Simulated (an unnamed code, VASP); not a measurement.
# Two plane-wave programs on CsI

```
CELL_PARAMETERS angstrom
0.00000 3.72955 3.72955
3.72955 0.00000 3.72955
3.72955 3.72955 0.00000
ATOMIC_POSITIONS crystal
Cs 0.00000 0.00000 0.00000
I 0.50000 0.50000 0.50000
```

The cell comes from a database or a generator and needn't be the stable form of this composition.

Alike in both runs: functional LDA; k mesh 6 × 6 × 6; occupations gaussian, width 0.02 eV; no spin polarisation.

The unnamed code relaxed the structure, and its values are those at the end. VASP's run is a single point on that final structure, the one shown.

|  | VASP | unnamed code |
| --- | --- | --- |
| version | VASP 6.6.1 | unnamed code |
| potentials or method | VASP PAW LDA potentials, release 64 (Cs_sv, I) | scalar-relativistic, plane waves, PAW |
| plane-wave cutoff (eV) | 520 | 420 |
| valence electrons in the cell | 16 | 26 |

|  | VASP | unnamed code | unnamed code less VASP |
| --- | --- | --- | --- |
| gap on the k mesh at the Fermi level (eV) | 3.83 | 3.83 | -0.002 |
| least direct gap on the mesh (eV) | 3.83 | 3.83 | -0.002 |
| pressure (GPa) | 0.0 | 0.0 | -0.05 |

The two sets of potentials don't hold the same shells in valence.

Caveats: spin-orbit coupling is left out, which moves the levels of the heavy elements. A k mesh can miss the band edges.
